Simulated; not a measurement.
A plane-wave DFT run (scalar-relativistic PAW potentials unless the input names others): input and command.

```yaml
crystal:
  lattice:
    - [2.03, -2.03, 0.0]
    - [2.03, 0.0, -2.03]
    - [8.12, 8.12, 8.12]
  atoms:
    - { symbol: W, position: [0.6666666667, 0.6666666667, 0.1666666667] }
    - { symbol: W, position: [0.0, 0.0, 0.0] }
    - { symbol: W, position: [0.3333333333, 0.3333333333, 0.3333333333] }
    - { symbol: W, position: [0.6666666667, 0.6666666667, 0.6666666667] }
    - { symbol: W, position: [0.0, 0.0, 0.5] }
    - { symbol: W, position: [0.3333333333, 0.3333333333, 0.8333333333] }
basis:
  ecutwfc: 420
kpoints:
  mp_grid: { grid: [19, 19, 4] }
hamiltonian:
  xc: lda
scf:
  occupations: { method: fixed }
  max_iter: 100
output:
  forces: true
  eigenvalues: true
  stress: true
```

```bash
dft run input.yaml --threads 2 --pin off --max-ram 5120MiB --backend cpu --events-out ev --progress --plain --runs-dir out
```

Abridged log:
```
Basis set: ecut = 420 eV, 1967 PW (Γ)
Bands: 51, of which v1, the nominal top of the filled ones, is band 42 counted from 1 (41 counted from 0)
Symmetry: 72 space group operations
k-points: 150 of 1444
SCF iter   1: F=—  HF=-60775.571969 eV  |F-HF|=—  |Δ(HF+E_count)|=         —  Δρ=5.73e-3  dr2=2.32e-2  ethr=1.77e-3  ⟨swp⟩=3.8  Hψ=25510  notcnv=0  defer=794
SCF iter   2: F=—  HF=-60775.565870 eV  |F-HF|=—  |Δ(HF+E_count)|=   6.10e-3  Δρ=3.30e-3  dr2=7.52e-3  ethr=2.76e-5  ⟨swp⟩=2.0  Hψ=9175  notcnv=0  defer=1037
SCF iter   3: F=—  HF=-60775.563893 eV  |F-HF|=—  |Δ(HF+E_count)|=   1.98e-3  Δρ=4.18e-4  dr2=7.27e-5  ethr=8.96e-6  ⟨swp⟩=2.4  Hψ=10767  notcnv=0  defer=1035
SCF iter   4: F=—  HF=-60775.563834 eV  |F-HF|=—  |Δ(HF+E_count)|=   5.96e-5  Δρ=7.34e-5  dr2=4.04e-6  ethr=8.65e-8  ⟨swp⟩=2.1  Hψ=13304  notcnv=0  defer=591
SCF iter   5: F=-60775.563832 eV  HF=-60775.563832 eV  |F-HF|=1.11e-9  |Δ(HF+E_count)|=   1.41e-6  Δρ=1.24e-5  dr2=6.14e-8  ethr=4.81e-9  ⟨swp⟩=3.0  Hψ=13442  notcnv=0  defer=592
SCF iter   6: F=-60775.563832 eV  HF=-60775.563832 eV  |F-HF|=2.04e-10  |Δ(HF+E_count)|=  6.98e-10  Δρ=1.39e-6  dr2=8.93e-10  ethr=7.31e-11  ⟨swp⟩=9.0  Hψ=32109  notcnv=0
SCF 1 converged in 6 iterations: F = -60775.563832 eV  dr2 = 8.93e-10
SCF converged after 6 iterations
Free energy (F): -60775.563832 eV
Harris-Foulkes:  -60775.563832 eV  (|F-HF|=2.04e-10)
Internal energy: -60775.563832 eV  (E = F + TS)
E sigma→0 (E₀):  -60775.563832 eV
Fermi energy:    21.027616 eV
--- Forces (eV/Å), atoms counted from 1 ---
  atom   1  W      0.00000000     0.00000000     0.00000000
  atom   2  W      0.00000000     0.00000000     0.00000000
  atom   3  W      0.00000000     0.00000000     0.00000000
  atom   4  W      0.00000000     0.00000000     0.00000000
  atom   5  W      0.00000000     0.00000000     0.00000000
  atom   6  W      0.00000000     0.00000000     0.00000000
--- Stress (GPa, compression-positive) ---
      -16.674081      -0.394187      -0.394187
       -0.394187     -16.674081      -0.394187
       -0.394187      -0.394187     -16.674081
  P = ⅓ Tr σ = -16.6741 GPa (-166.741 kbar)
```

What is wrong with this input?

The fault is fixed occupations on a metal: they fill the same number of bands at every k-point, while the true filling differs from point to point (scf.occupations: {"method": "gaussian", "width": 0.15} → {"method": "fixed"}, the first being the value of the sound run). Setting it back cures it. The log, from which this was withheld above, says: «WARN: a fill by count may have filled part of one level: at k-index 0 the highest filled band, 20.021174 eV, and the lowest empty band, 20.021174 eV, stand 3.553e-15 eV apart, within the solve's uncertainty, 3.162e-4 eV. If they are one level, whatever splits it, however little, can move the result. A smearing (`scf.occupations.method` with a `width`) well over the split that the run's distortions make …» The run converged all the same, with an energy at zero smearing 28.34 meV/atom above the reference's, pressure -16.67 GPa, largest force 0.000 eV/Å, no gap on the mesh, so convergence alone doesn't show that an input is right. A reference run from the same start on usual settings converged with pressure -17.92 GPa, largest force 0.000 eV/Å, no gap on the mesh.

It took 41 s on 2 threads of Intel(R) Xeon(R) Processor @ 2.50GHz (Skylake/Cascade Lake), with other jobs on the host, peak memory 0.73 GiB.